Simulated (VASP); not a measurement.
# AlCu3 (Fm-3m) in VASP: further runs

One crystal, AlCu3, is run at these levels: PBE; tasks: single point.

Program: VASP 6.6.1. These are calculated values, not measurements. Logs are shortened: lines on timing, memory, paths and dates and some standing lists are left out, and cuts for length are marked.

### 1 The crystal as given

It takes space group Fm-3m (No. 225, cubic). Conventional cell: a = 5.776 Å, b = 5.776 Å, c = 5.776 Å, α = 90.00°, β = 90.00°, γ = 90.00°. Cu (site symmetry -43m) has 4 Al at 2.50 Å and 4 Cu at 2.50 Å as nearest neighbours. Around Cu (site symmetry m-3m) lie 8 Cu at 2.50 Å. Al (site symmetry m-3m) has 8 Cu at 2.50 Å as nearest neighbours.

The cell comes from a database or a generator and needn't be the stable form of this composition.

### 2 Single point, PBE

Input file INCAR:

```
  PREC = Accurate
  ENCUT = 450
  EDIFF = 1E-6
  ISMEAR = 0
  SIGMA = 0.1
  LREAL = F
  LASPH = T
  NELM = 100
  ALGO = Normal
  ISIF = 2
  LWAVE = F
  LCHARG = F
  GGA = PE
  NBANDS = 26
  ADDGRID = F
```

Input file KPOINTS:

```
Automatic mesh
0
Gamma
  3 3 3
```

Input file POSCAR:

```
AlCu3
1.0
    0.0000000000      2.8880109880      2.8880109880
    2.8880109880      0.0000000000      2.8880109880
    2.8880109880      2.8880109880      0.0000000000
Cu Al
3 1
Direct
    0.7500000000      0.7500000000      0.7500000000
    0.2500000000      0.2500000000      0.2500000000
    0.5000000000      0.5000000000      0.5000000000
    0.0000000000      0.0000000000      0.0000000000
```

Potentials or basis: VASP PAW PBE potentials, release 64 (Cu, Al).

Started as:

```console
$ cat potpaw_PBE.64/Cu/POTCAR potpaw_PBE.64/Al/POTCAR > POTCAR
$ mpirun -np 1 vasp_std > vasp.out
```

OUTCAR:

```text
PREC = Accurate
   ENCUT = 450
   EDIFF = 1E-6
   ISMEAR = 0
   LREAL = F
   LASPH = T
   NELM = 100
   ISIF = 2
   GGA = PE

 Found      4 irreducible k-points:

 Following reciprocal coordinates:
            Coordinates               Weight
  0.000000  0.000000  0.000000      1.000000
  0.333333  0.000000  0.000000      8.000000
  0.333333  0.333333  0.000000      6.000000
 -0.333333  0.333333  0.000000     12.000000
   k-points           NKPTS =      4   k-points in BZ     NKDIM =      4   number of bands    NBANDS=     26
   number of dos      NEDOS =    301   number of ions     NIONS =      4
   total plane-waves  NPLWV =  21952
   dimension x,y,z NGX =    28 NGY =   28 NGZ =   28
   dimension x,y,z NGXF=    56 NGYF=   56 NGZF=   56
   ions per type =               3   1
   NGX,Y,Z   is equivalent  to a cutoff of  11.40, 11.40, 11.40 a.u.
   NGXF,Y,Z  is equivalent  to a cutoff of  22.79, 22.79, 22.79 a.u.
 SYSTEM =  unknown system
   PREC   = accura    normal or accurate (medium, high low for compatibility)
   ISTART =      0    job   : 0-new  1-cont  2-samecut
   ICHARG =      2    charge: 1-file 2-atom 10-const
   ISPIN  =      1    spin polarized calculation?
   LNONCOLLINEAR =      F non collinear calculations
   LSORBIT =      F    spin-orbit coupling
   LASPH  =      T    aspherical Exc in radial PAW
   ENCUT  =  450.0 eV  33.07 Ry    5.75 a.u.   7.06  7.06  7.06*2*pi/ulx,y,z
   NELM   =    100;   NELMIN=  2; NELMDL= -5     # of ELM steps
   EDIFF  = 0.1E-05   stopping-criterion for ELM
   LREAL  =      F    real-space projection
   EDIFFG = 0.1E-04   stopping-criterion for IOM
   NSW    =      0    number of steps for IOM
   IBRION =     -1    ionic relax: 0-MD 1-quasi-New 2-CG
   NFREE  =      0    steps in history (QN), initial steepest desc. (CG)
   ISIF   =      2    stress and relaxation
   ISYM   =      2    0-nonsym 1-usesym 2-fastsym
   POTIM  = 0.5000    time-step for ionic-motion
   TEBEG  =    0.0;   TEEND  =   0.0 temperature during run
   PSTRESS=    0.0 pullay stress
   NELECT =      36.0000    total number of electrons
   NUPDOWN=      -1.0000    fix difference up-down
   EMIN   =  10.00;   EMAX   =-10.00  energy-range for DOS
   EFERMI =   0.00;   METHOD = LEGACY
   ISMEAR =     0;   SIGMA  =   0.10  broadening in eV -4-tet -1-fermi 0-gaus
   EFERMI_NEDOS =   21; number of points for ismear=-14 and -15
   IALGO  =     38    algorithm
   IMIX   =      4    mixing-type and parameters
     AMIX     =   0.40;   BMIX     =  1.00
     AMIX_MAG =   1.60;   BMIX_MAG =  1.00
  volume/ion in A,a.u.               =      12.04        81.28
  Fermi-wavevector in a.u.,A,eV,Ry     =   1.485594  2.807366 30.027919  2.206990
  Thomas-Fermi vector in A             =   2.598986
   LORBIT       =      0    0 simple, 1 ext, 2 COOP (PROOUT), +10 PAW based schemes
   GGA     = PE    functional components
   LHFCALC =     F    Hartree Fock is set to
   AEXX    =    0.0000 exact exchange contribution
   IVDW    =     0    specifies the selected vdW correction
   LEPSILON=     F    determine dielectric tensor
   LRPA    =     F    only Hartree local field effects (RPA)
 non-spin polarized calculation
 Gauss-broadening in eV      SIGMA  =   0.10
  energy-cutoff  :      450.00
  volume of cell :       48.18
 maximum number of plane-waves:      1044
   NGX = 15   NGY = 15   NGZ = 15

 number of electron      35.9999963 magnetization

 Free energy of the ion-electron system (eV)
  ---------------------------------------------------
  ext. energy  EPLUGINS =         0.00000000
  ---------------------------------------------------
  free energy    TOTEN  =       -15.49675964 eV

  energy without entropy =      -15.47390597  energy(sigma->0) =      -15.48533280

 E-fermi :   8.5412     XC(G=0): -12.3258

 val. band max:        8.0665283664   @ k =   0.3333   0.3333   0.0000
 cond. band min:       8.5716511696   @ k =  -0.3333   0.3333   0.0000
 fundamental gap:      0.5051228032
 Fermi energy:         8.5411941502

 k-point     1 :       0.0000    0.0000    0.0000
  band No.  band energies     occupation
      1      -1.9220      2.00000
      2       3.9698      2.00000
      3       3.9698      2.00000
      4       4.0453      2.00000
      5       4.0453      2.00000
      6       4.0453      2.00000
[... 18 lines left out ...]
     25      15.5535      0.00000
     26      15.5535      0.00000

 k-point     2 :       0.3333    0.0000    0.0000
  band No.  band energies     occupation
      1      -0.4267      2.00000
      2       3.1079      2.00000
      3       4.0204      2.00000
      4       4.0204      2.00000
      5       4.5097      2.00000
      6       4.5097      2.00000
[... 18 lines left out ...]
     25      17.0046      0.00000
     26      18.0745      0.00000

 k-point     3 :       0.3333    0.3333    0.0000
  band No.  band energies     occupation
      1       0.0466      2.00000
      2       3.0331      2.00000
      3       4.0242      2.00000
      4       4.1265      2.00000
      5       4.4616      2.00000
      6       4.5054      2.00000
[... 18 lines left out ...]
     25      19.8508      0.00000
     26      20.8106      0.00000

 k-point     4 :      -0.3333    0.3333    0.0000
  band No.  band energies     occupation
      1       1.5965      2.00000
      2       2.8299      2.00000
      3       2.9458      2.00000
      4       3.9688      2.00000
      5       4.4341      2.00000
      6       4.5722      2.00000
[... 18 lines left out ...]
     25      17.5363      0.00000
     26      20.4572      0.00000

------------------------ aborting loop because EDIFF is reached ----------------------------------------

  FORCE on cell =-STRESS in cart. coord.  units (eV):
  Direction    XX          YY          ZZ          XY          YZ          ZX
  --------------------------------------------------------------------------------------
  -------------------------------------------------------------------------------------
  Total        1.6539777      1.6539777      1.6539777     -0.0000000     -0.0000000      0.0000000
  in kB       55.0064635     55.0064635     55.0064635     -0.0000000     -0.0000000      0.0000000
  external PRESSURE =      55.0064635 kB  Pullay stress =       0.0000000 kB

 VOLUME and BASIS-vectors are now :
 -----------------------------------------------------------------------------
  energy-cutoff  :      450.00
  volume of cell :       48.18
      direct lattice vectors                 reciprocal lattice vectors
     0.000000000  2.888010988  2.888010988    -0.173129535  0.173129535  0.173129535
     2.888010988  0.000000000  2.888010988     0.173129535 -0.173129535  0.173129535
     2.888010988  2.888010988  0.000000000     0.173129535  0.173129535 -0.173129535

 POSITION                                       TOTAL-FORCE (eV/Angst)
 -----------------------------------------------------------------------------------
      4.33202      4.33202      4.33202         0.000000      0.000000      0.000000
      1.44401      1.44401      1.44401        -0.000000     -0.000000     -0.000000
      2.88801      2.88801      2.88801         0.000000     -0.000000      0.000000
      0.00000      0.00000      0.00000         0.000000      0.000000      0.000000
 -----------------------------------------------------------------------------------
    total drift:                                0.000000      0.000000      0.000000

  FREE ENERGIE OF THE ION-ELECTRON SYSTEM (eV)
  ---------------------------------------------------
  free  energy   TOTEN  =       -15.4967596426 eV

  energy  without entropy=      -15.4739059656  energy(sigma->0) =      -15.48533280
```

stdout:

```text
POSCAR found type information on POSCAR CuAl
 POSCAR found :  2 types and       4 ions
 scaLAPACK will be used
 LDA part: xc-table for (Slater+PW92), standard interpolation
 POSCAR, INCAR and KPOINTS ok, starting setup
 FFT: planning ... GRIDC
 FFT: planning ... GRID_SOFT
 FFT: planning ... GRID
 WAVECAR not read
 entering main loop
```

Run time: 9 s. Hardware: 1 thread of Intel Xeon Platinum 8259CL at 2.50GHz (Skylake/Cascade Lake), shared host; peak memory 0.15 GiB.

These settings aren't checked as converged: the numbers below hold their error.

What came out:

| Property | Result |
| --- | --- |
| Free energy | -15.4968 eV |
| Pressure | 5.5 GPa |
| Band gap on the k mesh | none (metal or under the smearing width) |

Caveat: the k mesh is coarse (spacing up to 0.63 Å⁻¹), so the values aren't converged.

### 3 Single point, PBE

INCAR is that of step 2.

KPOINTS is that of step 2.

Input file POSCAR:

```
AlCu3
1.0
    0.0000000000      2.8880109880      2.8880109880
    2.8880109880      0.0000000000      2.8880109880
    2.8880109880      2.8880109880      0.0000000000
Cu Al
3 1
Direct
    0.7356810000      0.7300070000      0.7614400000
    0.2731870000      0.2520390000      0.2306780000
    0.5098200000      0.5036970000      0.4975940000
   -0.0032560000      0.0106290000     -0.0174080000
```

Potentials or basis: VASP PAW PBE potentials, release 64 (Cu, Al).

Started as:

```console
$ cat potpaw_PBE.64/Cu/POTCAR potpaw_PBE.64/Al/POTCAR > POTCAR
$ mpirun -np 1 vasp_std > vasp.out
```

Wall time 17 s (1 thread of Intel Xeon Platinum 8259CL at 2.50GHz (Skylake/Cascade Lake), shared host); peak memory 0.15 GiB.

The run converged, but some of its settings lie outside the range that counts as converged, so its numbers aren't taken as properties of the crystal.

Results:

```yaml
Free_energy: -15.4045 eV
Pressure: 6.6 GPa
Largest_force: 0.928 eV/Å
Band_gap_on_the_k_mesh: none (metal or under the smearing width)
```

Caveat: the k mesh is coarse (spacing up to 0.63 Å⁻¹), so the values aren't converged.

### 4 Single point, PBE

Changes to INCAR since step 3:

```diff
@@ -1,3 +1,3 @@
   PREC = Accurate
-  ENCUT = 450
+  ENCUT = 550
   EDIFF = 1E-6
```

KPOINTS is that of step 3.

Input file POSCAR:

```
AlCu3
1.0
    0.0000000000      2.8880109880      2.8880109880
    2.8880109880      0.0000000000      2.8880109880
    2.8880109880      2.8880109880      0.0000000000
Cu Al
3 1
Direct
    0.7500000000      0.7500000000      0.7500000000
    0.2500000000      0.2500000000      0.2500000000
    0.5000000000      0.5000000000      0.5000000000
    0.0000000000      0.0000000000      0.0000000000
```

Started as:

```console
$ cat potpaw_PBE.64/Cu/POTCAR potpaw_PBE.64/Al/POTCAR > POTCAR
$ mpirun -np 1 vasp_std > vasp.out
```

It took 9.6 s on 1 thread of Intel Xeon Platinum 8259CL at 2.50GHz (Skylake/Cascade Lake), shared host; peak memory 0.17 GiB.

The run converged, but some of its settings lie outside the range that counts as converged, so its numbers aren't taken as properties of the crystal.

Results:

```
Free energy            : -15.5009 eV
Pressure               : 6.0 GPa
Band gap on the k mesh : none (metal or under the smearing width)
```

Caveat: the k mesh is coarse (spacing up to 0.63 Å⁻¹), so the values aren't converged.

### 5 For comparison

An earlier run on the cell as given: functional PBEsol; potentials or basis VASP PAW PBE potentials, release 64 (Cu, Al); cutoff 520 eV; k mesh 8 × 8 × 8; occupations fermi-dirac, width 0.05 eV; no spin polarisation.

* Pressure: 0.0 GPa
* Band gap on the k mesh: none (metal or under the smearing width)
